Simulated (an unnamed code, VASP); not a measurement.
## Cross-check of Ga48O73 (start site: O_i (6-fold void)) between VASP and the unnamed code

Wanted: the spread between two codes on one cell, functional and k mesh. The cell is taken from a series of runs on this material, whose earlier steps may have relaxed, scaled, displaced or heated it; both programs get it as it stands.

Program: the unnamed code. Level of theory: plane waves, with VASP 6.6.1 beside it; PBEsol. Results are calculated unless marked as measured.

## 1. The structure

The cell holds 121 atoms: 48 Ga and 73 O. Its edges and angles: a = 12.253 Å, b = 9.117 Å, c = 11.616 Å, α = 90.0°, β = 103.8°, γ = 90.0°. It derives from Ga2O3 (Ga2O3 (C2/m)). Nearest the centre at fractional (0.678, 0.667, 0.380): O121 at 1.12 Å, Ga24 at 1.75 Å, Ga40 at 1.75 Å, O80 at 1.95 Å, O104 at 1.95 Å, O98 at 2.08 Å, O108 at 2.47 Å, Ga36 at 2.57 Å. The cell carries charge −2.

## 2. The unnamed code: single point, PBEsol

The unnamed code runs on its PAW soft_1 files.

A single point takes one fixed geometry, so differences don't come from the geometry; what else differs is listed under the comparison.

Contents of input.yaml:

```yaml
crystal:
  checkpoint: "../qm2_M2.relax.run"
  host: checkpoint
total_charge: -2
basis:
  ecutwfc: 420
  xc_grid: 2
hamiltonian:
  xc: pbesol
  pseudopotentials: { kind: paw, paw: { folder: soft_1 }, xc_functional: pbe }
kpoints:
  mp_grid: { grid: [1, 1, 1], shift: [0.25, 0.25, 0.25] }
magnetization:
  spin_polarized: true
  initial_magnetization: 2
  spin_locking: { lock_magnetization: hard }
scf:
  occupations: { method: fermi_dirac, width: 0.01 }
  max_iter: 60
output:
  forces: true
  eigenvalues: true
  charged_corrections:
    epsilon: [4.07, 4.18, 4.18]
    static_epsilon: [[11.02, 0.0, -0.83], [0.0, 10.83, 0.0], [-0.83, 0.0, 13.62]]
    defect_position: [0.677995, 0.666667, 0.38046]
  eigenstates: { localisation: true }
  populations: true
  efg: {}
checkpoint:
  write: "../qm2_M2.pbesol.run"
  compress: false
  write_wavefunctions: false
  write_every: 100000
```

Started as:

```
> dft run input.yaml --threads 32 --pin off --max-ram 56524MiB --backend cuda --events-out ev --progress --plain --runs-dir out --max-vram 78GiB
```

Output:

```text
crystal.checkpoint: the structure is that of <dir>, a `relax` run, at its step 12: its result, under r2scan at a charge of -2 e; 121 atoms read, 2 with a starting moment; this deck's functional is pbe [...]
Engine: dft, aarch64-unknown-linux-gnu
[...]
Pseudopotential: Ga, paw, valence charge 13, recommended cutoff 420 eV (normal), soft_1/Ga.paw
Pseudopotential: O, paw, valence charge 6, recommended cutoff 420 eV (normal), soft_1/O.paw
Functional definition: PBEsol
[...]
Crystal: 121 atoms, lattice volume = 1260.180 Å³
Basis set: ecut = 420 eV, 24677 PW (Γ), exchange–correlation on 180×128×160 points (8 copies of the dense FFT grid, shifted against one another)
Bands: 654, of which v1, the nominal top of the filled ones, is band 532 counted from 1 (531 counted from 0)
[...]
spin=Collinear: Resta preconditioning applied to the charge; magnetization (m = ρ↑ − ρ↓) channel mixes plain (no charge-response kernel on spin).
SCF iter   2: F=—  HF=-220647.325889 eV  |F-HF|=—  |Δ(HF+E_count)|=    1.16e1  Δρ=3.76e-2 (↑3.69e-2 ↓3.76e-2)  dr2=3.15e1  dr2_m=3.17e-1  M=2.000 μB ∫|m|=2.209 μB  β_m=0.59  ethr=3.10e-3  ⟨swp⟩=3.0  H [...]
[...]
SCF iter   5: F=—  HF=-220636.990449 eV  |F-HF|=—  |Δ(HF+E_count)|=   8.73e-2  Δρ=1.89e-3 (↑1.72e-3 ↓1.89e-3)  dr2=1.19e-1  dr2_m=1.52e-3  M=2.000 μB ∫|m|=2.161 μB  β_m=0.74  ethr=3.56e-5  ⟨swp⟩=2.5   [...]
SCF iter   6: F=—  HF=-220637.044652 eV  |F-HF|=—  |Δ(HF+E_count)|=   5.42e-2  Δρ=1.23e-3 (↑1.23e-3 ↓1.22e-3)  dr2=5.08e-2  dr2_m=3.36e-4  M=2.000 μB ∫|m|=2.159 μB  β_m=0.62  ethr=1.12e-5  ⟨swp⟩=2.5   [...]
[...]
SCF 1 converged in 12 iterations: F = -220637.046752 eV  dr2 = 6.07e-8
[...]
SCF converged after 12 iterations
[...]
--- Löwdin populations: 121 sites ---
[...]
spilling = 0.002609 (of n_electrons = 1064.000000)
[...]
```

Run time: 6.7 s. Hardware: 1 × NVIDIA GB200 (shared by up to 2 runs) with 32 threads of Arm Neoverse V2, shared host; peak memory 2.5 GiB.

## 3. VASP: single point, PBEsol

The same cell, functional, mesh and smearing now go to VASP, with its own data sets.

Lines of VASP's logs that name or quote its potential files are left out.

Contents of INCAR:

```
SYSTEM = Ga48O73
PREC = Accurate
ENCUT = 520
EDIFF = 1E-06
NELM = 200
ISMEAR = -1
SIGMA = 0.01
LREAL = Auto
ALGO = Normal
GGA = PS
NELECT = 1064
NBANDS = 624
ISPIN = 2
MAGMOM = 0 0 0 0 0 0 0 0 0 0 0 0 0 0 0 0 0 0 0 0 0 0 0 0 0 0 0 0 0 0 0 0 0 0 0 0 0 0 0 0 0 0 0 0 0 0 0 0 0.01 0 0 0 0.01 0.01 0.01 0.01 0.01 0.01 0.01 0.01 0 0 0.01 0 0.01 0.01 0.01 0.01 0.01 0.01 0.01 0.01 0.02 0 0 0 0.01 0.01 0.01 0 0.01 0 0.01 0.01 0 0 0.01 0 0.01 0.01 0.01 0.01 0.01 0.04 0.01 0.01 0.02 0.01 0 0 0.01 0 0.01 0 0.01 0 0 0.26 0 0 0 0 0.01 0 0.01 0.01 0.01 0.04 0.01 0 0.56
LORBIT = 11
LWAVE = .FALSE.
LCHARG = .FALSE.
ISIF = 2
ISYM = 0
NUPDOWN = 2
LASPH = .TRUE.
GGA_COMPAT = .FALSE.
NCORE = 4
```

Contents of POSCAR:

```
Ga48O73
1.0
   12.2531908311      0.0000000000     -0.0052300931
    0.0000000000      9.1168828725      0.0000000000
   -2.7669245884      0.0000000000     11.2819048424
Ga O
48 73
Direct
    0.3490961851      0.9986857007      0.3418084374
    0.8433233850      0.1670075267      0.3424786169
[... 1 atom line left out ...]
    0.6593072642      0.0001747771      0.1577334358
[... 7 atom lines left out ...]
    0.6503910275      0.0047369461      0.6630414924
[... 1 atom line left out ...]
    0.9042272115      0.9993464978      0.6017319483
[... 3 atom lines left out ...]
    0.8480219692      0.4957757595      0.3321809677
[... 1 atom line left out ...]
    0.6593023563      0.3336484458      0.1577759801
    0.4107530541      0.5008726001      0.1012707903
[... 2 atom lines left out ...]
    0.6051131290      0.5085512243      0.4036436978
[... 3 atom lines left out ...]
    0.6504013715      0.3290290998      0.6629907140
[... 1 atom line left out ...]
    0.9042131351      0.3344971590      0.6017153490
[... 2 atom lines left out ...]
    0.3458890204      0.6669857522      0.3438212836
    0.8479952700      0.8382312178      0.3322076707
[... 1 atom line left out ...]
    0.6612132748      0.6669154358      0.1553230969
    0.4107449738      0.8329751692      0.1012683742
[... 2 atom lines left out ...]
    0.6051267690      0.8254209327      0.4036331238
[... 3 atom lines left out ...]
    0.6513109608      0.6668494698      0.6614863440
[... 1 atom line left out ...]
    0.8902667024      0.6669021644      0.5901271451
[... 3 atom lines left out ...]
    0.5108550993      0.9950661124      0.3710922279
    0.4966826960      0.0002153960      0.1252442198
[... 2 atom lines left out ...]
    0.8297215950      0.0032223434      0.2151134960
[... 5 atom lines left out ...]
    0.8353927215      0.9978029059      0.4424373727
[... 12 atom lines left out ...]
    0.0109571700      0.4920063110      0.3586597244
    0.5108402568      0.3389113244      0.3710928085
    0.4966963781      0.3336033026      0.1252783577
[... 1 atom line left out ...]
    0.3294053964      0.5009147343      0.2176626648
    0.8297216518      0.3306284324      0.2151348722
[... 1 atom line left out ...]
    0.6784913385      0.4980137902      0.2776846180
[... 1 atom line left out ...]
    0.6636516233      0.4988362675      0.0534337248
    0.3363486075      0.4994974123      0.4449034237
    0.8353677902      0.3362547301      0.4424200715
[... 3 atom lines left out ...]
    0.9870567815      0.5035308859      0.6262118257
[... 5 atom lines left out ...]
    0.6415346126      0.4916679353      0.5661063743
[... 2 atom lines left out ...]
    0.0109469041      0.8419865514      0.3586492362
    0.5064060307      0.6669825137      0.3704740651
    0.4981448030      0.6669133359      0.1262061732
[... 1 atom line left out ...]
    0.3293992029      0.8328914260      0.2176618559
    0.8278485419      0.6668593286      0.2076071848
[... 1 atom line left out ...]
    0.6784881119      0.8360450622      0.2776201843
[... 1 atom line left out ...]
    0.6636587488      0.8349192482      0.0534116850
    0.3363939319      0.8345010565      0.4449191843
    0.8857012482      0.6669927228      0.4273915977
[... 2 atom lines left out ...]
    0.4890628762      0.6668320897      0.6356652588
    0.9870304089      0.8302547153      0.6262265402
[... 1 atom line left out ...]
    0.8193750481      0.6669103024      0.7181644664
[... 3 atom lines left out ...]
    0.6412867849      0.8420538475      0.5661505199
[... 2 atom lines left out ...]
    0.7329311884      0.6672713795      0.4729324549
```

Contents of KPOINTS:

```
Points of the shifted mesh
1
Reciprocal
 0.2500000000  0.2500000000  0.2500000000 1
```

PAW data sets: Ga_d and O (PBE family, release 64).

Started as:

```
> mpirun -np 16 vasp_std
```

Output:

```text
[banner, memory and clock lines left out]
running   16 mpi-ranks, on    1 nodes
[...]
|                                                                             |
|               ----> ADVICE to this user running VASP <----                  |
|                                                                             |
|     You enforced a specific xc type in the INCAR file but a different       |
|     [... a line on the potential file left out ...]
|     I HOPE YOU KNOW WHAT YOU ARE DOING!                                     |
|                                                                             |

 LDA part: xc-table for (Slater+PW92), standard interpolation
 POSCAR, INCAR and KPOINTS ok, starting setup
[...]
entering main loop
       N       E                     dE             d eps       ncg     rms          rms(c)
DAV:   1     0.246491445363E+05    0.24649E+05   -0.34890E+05  2496   0.315E+03
DAV:   2     0.550517947960E+04   -0.19144E+05   -0.18169E+05  2496   0.933E+02
DAV:   3    -0.387545890665E+02   -0.55439E+04   -0.52337E+04  3088   0.353E+02
DAV:   4    -0.790777018949E+03   -0.75202E+03   -0.73360E+03  2960   0.136E+02
DAV:   5    -0.855505390900E+03   -0.64728E+02   -0.64185E+02  3728   0.425E+01BRMIX: very serious problems
 the old and the new charge density differ
 old charge density:  1062.00000 new 1064.00000
    0.568E+01
DAV:   6    -0.755502198718E+03    0.10000E+03   -0.38074E+02  4528   0.646E+01    0.166E+01
DAV:   7    -0.757945515584E+03   -0.24433E+01   -0.49389E+01  2848   0.112E+01    0.119E+01
DAV:   8    -0.757048558330E+03    0.89696E+00   -0.75997E+00  3736   0.125E+01    0.388E+00
DAV:   9    -0.756893633188E+03    0.15493E+00   -0.15663E+00  3016   0.654E+00    0.193E+00
[...]
DAV:  19    -0.756891150593E+03   -0.81604E-05   -0.11300E-04  2864   0.286E-02    0.775E-03
DAV:  20    -0.756891151661E+03   -0.10673E-05   -0.20808E-05  2664   0.162E-02    0.566E-03
DAV:  21    -0.756891150715E+03    0.94599E-06   -0.95956E-07  1544   0.251E-02
   1 F= -.75689115E+03 E0= -.75689115E+03  d E =-.582261E-12  mag=     2.0000
```

From OUTCAR (step 3):

```text
 magnetization (x)
# of ion       s       p       d       tot
------------------------------------------
    1        0.008   0.001   0.000   0.008
    2        0.009   0.001  -0.000   0.010
    3        0.007   0.001   0.000   0.008
    4        0.006   0.000  -0.000   0.007
    5        0.006   0.001   0.000   0.007
    6        0.007   0.001   0.000   0.008
[...]
119        0.003   0.002   0.000   0.005
  120        0.003   0.002   0.000   0.005
  121        0.011   0.510   0.000   0.521
--------------------------------------------------
tot          0.554   1.026   0.008   1.588
```

The run ends at a pressure of 6.41 GPa, with forces up to 0.14 eV/Å.

## 4. Side by side

Known differences besides the potentials themselves: VASP starts from the moments at which the unnamed code ended; the cutoff is 420 eV in the unnamed code and 520 eV in VASP (PREC = Accurate, projectors in real space); the unnamed code makes its cores anew for this functional, VASP keeps those of its PBE data sets; site moments are counted in spheres of each program's own size. Total energies have different zeros and are not compared.

Compared:

```
                             quantity  unnamed  VASP  difference
total moment, fixed by the input (μB)    2.00  2.00        0.00
                  moment on O121 (μB)    0.56  0.52       +0.04
                  moment on O108 (μB)    0.26  0.25       +0.01
```

Forces on 10 of the 121 atoms, those with the largest forces and the largest differences (eV/Å; atoms numbered as in POSCAR):

```
atom         unnamed x, y, z            VASP x, y, z
Ga12     0.002, 0.031, 0.022    -0.013, 0.023, 0.004
Ga28    0.001, -0.029, 0.020   -0.012, -0.021, 0.001
Ga44   0.055, -0.001, -0.052   0.038, -0.003, -0.069
Ga46    -0.134, 0.000, 0.066    -0.121, 0.000, 0.074
 O58     0.104, 0.000, 0.061     0.109, 0.001, 0.052
 O59   -0.097, 0.000, -0.076   -0.109, 0.003, -0.062
 O71   -0.103, 0.000, -0.063   -0.113, 0.003, -0.055
 O83  -0.105, -0.002, -0.062  -0.113, -0.003, -0.054
O107   -0.105, 0.002, -0.062   -0.112, 0.005, -0.047
O108   0.104, -0.001, -0.068    0.098, 0.002, -0.060
```

The forces differ by 8.2 meV/Å r.m.s., which is 19.8 % of the r.m.s. force of 0.041 eV/Å (both taken over all components). The cell carries a charge of -2 e against a uniform background, so its pressure also hangs on how the neutralising background is counted, and in a defect's cell a gap may be the spacing between its levels.

## 5. Summary of results

```yaml
r_m_s_force_difference_single_point_pbesol: 8.2 meV/Å
```

**Reading.** The r.m.s. force difference is 8.2 meV/Å (single point, PBEsol), within the 12 meV/Å picked in this series as the mark of a large difference. How closely two codes agree says nothing of how well the functional describes the real material.

[Lines on the potential files, build, host, timing and source positions are cut from VASP's logs without a mark.]

[Logs are printed without paths, hosts, clocks, repeated set-up lines and the standing remarks that a program may print on its own settings, such as how far it seeks lower states.]

[Hosts, paths, dates, database ids (printed as entryN), source tags and the programs' standing remarks are cut or masked in the printed files.]

[VASP runs that did not converge can be left out without a line of their own.]
